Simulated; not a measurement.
# SrBiO3: properties at the relaxed cell

One table from this session's results is given with a row withheld; the runs are named, their logs left out.

Computed with an electronic-structure code (DFT PBE, scalar-relativistic, plane waves, PAW, unless a step's input says otherwise).

## The system as given

The structure is monoclinic, space group P2_1/c (No. 14). Conventional cell: a = 6.004 Å, b = 6.190 Å, c = 10.471 Å, α = 90.00°, β = 124.91°, γ = 90.00°. Sr (site symmetry 1) has 6 O at 2.51 to 2.84 Å as nearest neighbours. Bi (site symmetry -1) is surrounded by 6 O at 2.33 to 2.35 Å. Around Bi (site symmetry -1) lie 6 O at 2.16 to 2.17 Å. Around O (site symmetry 1) lie 2 Bi at 2.16 to 2.35 Å and 2 Sr at 2.51 to 2.61 Å. Around O (site symmetry 1) lie 2 Bi at 2.16 to 2.33 Å and 2 Sr at 2.54 to 2.84 Å. O (site symmetry 1) is surrounded by 2 Bi at 2.17 to 2.35 Å and 2 Sr at 2.54 to 2.81 Å.

As a file:

```
CELL_PARAMETERS angstrom
6.00394 0.00000 0.00064
0.00000 6.19024 0.00000
-5.99359 0.00000 8.58602
ATOMIC_POSITIONS crystal
Sr 0.73650 0.44984 0.75097
Sr 0.26350 0.94984 0.74903
Sr 0.26350 0.55016 0.24903
Sr 0.73650 0.05016 0.25097
Bi 0.00000 0.00000 0.00000
Bi 0.00000 0.50000 0.50000
Bi 0.50000 0.00000 0.50000
Bi 0.50000 0.50000 0.00000
O 0.15395 0.54499 0.76170
O 0.84605 0.04499 0.73830
O 0.84605 0.45501 0.23830
O 0.15395 0.95501 0.26170
O 0.73390 0.80621 0.44563
O 0.26610 0.30621 0.05437
O 0.26610 0.19379 0.55437
O 0.73390 0.69379 0.94563
O 0.62816 0.28570 0.43905
O 0.37184 0.78570 0.06095
O 0.37184 0.71430 0.56095
O 0.62816 0.21430 0.93905
```

This cell was relaxed beforehand with the same method: volume 15.96 Å³/atom, gap on the mesh 0.42 eV.

The first run:

Input file input.yaml:

```yaml
crystal:
  lattice:
    - [6.0039359214, 0.0, 0.0006439806]
    - [0.0, 6.1902425491, 0.0]
    - [-5.9935906072, 0.0, 8.5860211279]
  atoms:
    - { symbol: Sr, position: [0.7364962215, 0.4498352598, 0.75096564] }
    - { symbol: Sr, position: [0.2635037785, 0.9498352598, 0.74903436] }
    - { symbol: Sr, position: [0.2635037785, 0.5501647402, 0.24903436] }
    - { symbol: Sr, position: [0.7364962215, 0.0501647402, 0.25096564] }
    - { symbol: Bi, position: [0.0, 0.0, 0.0] }
    - { symbol: Bi, position: [0.0, 0.5, 0.5] }
    - { symbol: Bi, position: [0.5, 0.0, 0.5] }
    - { symbol: Bi, position: [0.5, 0.5, 0.0] }
    - { symbol: O, position: [0.1539527004, 0.5449941509, 0.7616999019] }
    - { symbol: O, position: [0.8460472996, 0.0449941509, 0.7383000981] }
    - { symbol: O, position: [0.8460472996, 0.4550058491, 0.2383000981] }
    - { symbol: O, position: [0.1539527004, 0.9550058491, 0.2616999019] }
    - { symbol: O, position: [0.7339039723, 0.8062131432, 0.4456340172] }
    - { symbol: O, position: [0.2660960277, 0.3062131432, 0.0543659828] }
    - { symbol: O, position: [0.2660960277, 0.1937868568, 0.5543659828] }
    - { symbol: O, position: [0.7339039723, 0.6937868568, 0.9456340172] }
    - { symbol: O, position: [0.6281593114, 0.2857038968, 0.4390529348] }
    - { symbol: O, position: [0.3718406886, 0.7857038968, 0.0609470652] }
    - { symbol: O, position: [0.3718406886, 0.7142961032, 0.5609470652] }
    - { symbol: O, position: [0.6281593114, 0.2142961032, 0.9390529348] }
basis:
  ecutwfc: 420
kpoints:
  mp_grid: { grid: [8, 6, 4] }
hamiltonian:
  xc: pbesol
scf:
  occupations: { method: gaussian, width: 0.02 }
output:
  forces: true
  stress: true
  eigenvalues: true
relax:
  adjacent_minimum: "off"
  f_tol: 0.005
  max_steps: 50
  cell: { stress_tol: 0.05 }
```

The run is started by

```bash
dft run input.yaml --threads 8 --pin off --max-ram 22528MiB --backend cpu --events-out ev --progress --plain --runs-dir out
```

Steps of the session up to this table: The cell under PBEsol; The cell under PBE+D3(BJ); Relaxing with LDA; The cell under r2SCAN.

One table of the session follows, with a row left open; its other results are not shown here.

It belongs to the step «Relaxed cells side by side». 

```
functional  a (Å)  b (Å)   c (Å)  volume (Å³/atom)  gap on the mesh (eV)
       PBE  6.004  6.190  10.471             15.96                  0.42
    PBEsol  5.925  6.117  10.328             15.34                  0.43
PBE+D3(BJ)      ?      ?       ?                 ?                     ?
       LDA  5.861  6.065  10.217             14.88                  0.46
    r2SCAN  5.948  6.129  10.362             15.48                  0.73
```

**Question.** Estimate the row for PBE+D3(BJ).

**Answer.** a (Å): 5.958; b (Å): 6.150; c (Å): 10.389; volume (Å³/atom): 15.60; gap on the mesh (eV): 0.43. In the column «a (Å)» it lies between r2SCAN (5.948) and PBE (6.004).

Wall times with 20 atoms in the input, where recorded: PBE cell relaxation, 2.8 min; PBEsol cell relaxation, 4.9 min; LDA cell relaxation, 4.9 min; PBE+D3(BJ) cell relaxation, 6 min; r2SCAN cell relaxation, 7.1 min. They ran on 8 threads of Arm Neoverse V1. Each time covers all that its run computed. The hosts were shared, so the times are rough. The program was a development build.
